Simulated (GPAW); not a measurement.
YHg in GPAW: the effect of strain

The system is YHg.

```
Hg Y
1.0
     3.75360    0.00000    0.00000
     0.00000    3.75360    0.00000
     0.00000    0.00000    3.68000
Hg Y
1 1
Direct
  0.00000 0.00000 0.00000
  0.50000 0.50000 0.50000
```

The cell isn't the ideal one: strain = 0.02.

Alike in all runs:

* Program: GPAW 26.7.0
* Task: single point
* Functional: PBE
* Potentials or basis: GPAW PAW data sets (gpaw-data 1.2.1)
* Cutoff: 600 eV
* Basis: pw
* k mesh: 7 × 7 × 7
* Occupations: fermi-dirac, width 0.05 eV
* Spin: no spin polarisation
* Maxiter: 150

```csv
strain,pressure (GPa)
0.02,?
0.01,1.4
0.04,-2.2
```

What does the run with strain 0.02 give?

Pressure 0.1 GPa.

Caveats: the density grid can change from cell to cell, which puts small steps into energies and stress.

Cost: 3 timed runs behind this (PBE single point; inputs of 2 atoms) needed 27 to 34 s of wall time each, on one thread of Arm Neoverse V1 or Arm Neoverse V2. The hosts were shared, so the times are rough.
